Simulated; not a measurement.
Starting structure, 1 HBr a cell, tilted, over a bridge O-Zr site (ZrO2, Fm-3m (No. 225), (1 1 0) face):

```yaml
crystal:
  lattice:
    - [7.19490, 0.00000, 0.00000]
    - [0.00000, 5.08756, 0.00000]
    - [0.00000, 0.00000, 24.21188]
  atoms:
    - { symbol: Zr, position: [0.25000, 0.50000, 0.33042] }
    - { symbol: Zr, position: [0.75000, 0.50000, 0.33042] }
    - { symbol: O, position: [0.50000, 0.75000, 0.33042] }
    - { symbol: O, position: [0.00000, 0.75000, 0.33042] }
    - { symbol: O, position: [0.50000, 0.25000, 0.33042] }
    - { symbol: O, position: [0.00000, 0.25000, 0.33042] }
    - { symbol: Zr, position: [0.50000, 0.00000, 0.40471] }
    - { symbol: Zr, position: [0.00000, 0.00000, 0.40471] }
    - { symbol: O, position: [0.75000, 0.25000, 0.40471] }
    - { symbol: O, position: [0.25000, 0.25000, 0.40471] }
    - { symbol: O, position: [0.75000, 0.75000, 0.40471] }
    - { symbol: O, position: [0.25000, 0.75000, 0.40471] }
    - { symbol: Zr, position: [0.75000, 0.50000, 0.48758] }
    - { symbol: Zr, position: [0.25000, 0.50000, 0.48758] }
    - { symbol: O, position: [0.00000, 0.74804, 0.48075] }
    - { symbol: O, position: [0.50000, 0.74804, 0.48075] }
    - { symbol: O, position: [0.00000, 0.25196, 0.48075] }
    - { symbol: O, position: [0.50000, 0.25196, 0.48075] }
    - { symbol: Zr, position: [0.00000, 0.00000, 0.54603] }
    - { symbol: Zr, position: [0.50000, 0.00000, 0.54603] }
    - { symbol: O, position: [0.25000, 0.24133, 0.55635] }
    - { symbol: O, position: [0.75000, 0.24133, 0.55635] }
    - { symbol: O, position: [0.25000, 0.75867, 0.55635] }
    - { symbol: O, position: [0.75000, 0.75867, 0.55635] }
    - { symbol: Br, position: [0.62500, 0.12067, 0.69430] }
    - { symbol: H, position: [0.48087, 0.27252, 0.72799] }
```

Theory: DFT PBE+D3(BJ), scalar-relativistic, plane waves, PAW. Settings: cutoff 420 eV, Γ-centred mesh 2×3×1 on the computed 26-atom cell, Gaussian smearing of 0.05 eV; no spin polarisation. A dipole correction removes the field between periodic images along c.

Atoms 1, 2, 3, 4, 5, 6, 7, 8, 9, 10, 11, 12 (counted from 1) are held. The cell is fixed. Force threshold 0.04 eV/Å.

Q: Where does it end?

A: The energy falls by 2.138 eV in 28 steps, to:

```xyz
26
Lattice="7.1949 0.0000 0.0000 0.0000 5.0876 0.0000 0.0000 0.0000 24.2119" Properties=species:S:1:pos:R:3 pbc="T T T"
Zr    1.7987    2.5438    8.0000
Zr    5.3962    2.5438    8.0000
O     3.5975    3.8157    8.0000
O     0.0000    3.8157    8.0000
O     3.5975    1.2719    8.0000
O     0.0000    1.2719    8.0000
Zr    3.5975    0.0000    9.7987
Zr    0.0000    0.0000    9.7987
O     5.3962    1.2719    9.7987
O     1.7987    1.2719    9.7987
O     5.3962    3.8157    9.7987
O     1.7987    3.8157    9.7987
Zr    5.3841    2.4637   11.7115
Zr    1.8165    2.5991   11.6935
O    -0.0507    3.6946   11.5872
O     3.6799    3.6858   11.6016
O     0.0825    1.1573   11.5752
O     3.4602    1.1666   11.7493
Zr   -0.0385   -0.0673   13.2007
Zr    3.8040   -0.1221   13.3868
O     1.3157    1.5936   13.6467
O     5.4539    1.1987   13.3390
O     1.8455    4.0963   13.2555
O     5.4619    3.7889   13.4895
Br    3.3792    0.3600   15.9061
H     1.6682    1.9073   14.4970
```

The end is the local minimum or symmetric point that this start leads to. The slab is only 5.4 Å thick, so the energy isn't converged with thickness.

The reference crystal is the fluorite-type form of ZrO2, which isn't its usual structure.

Cost: 1 run of about 7.9 core-minutes, on AMD EPYC 9R45 (Zen 5) (shared hosts).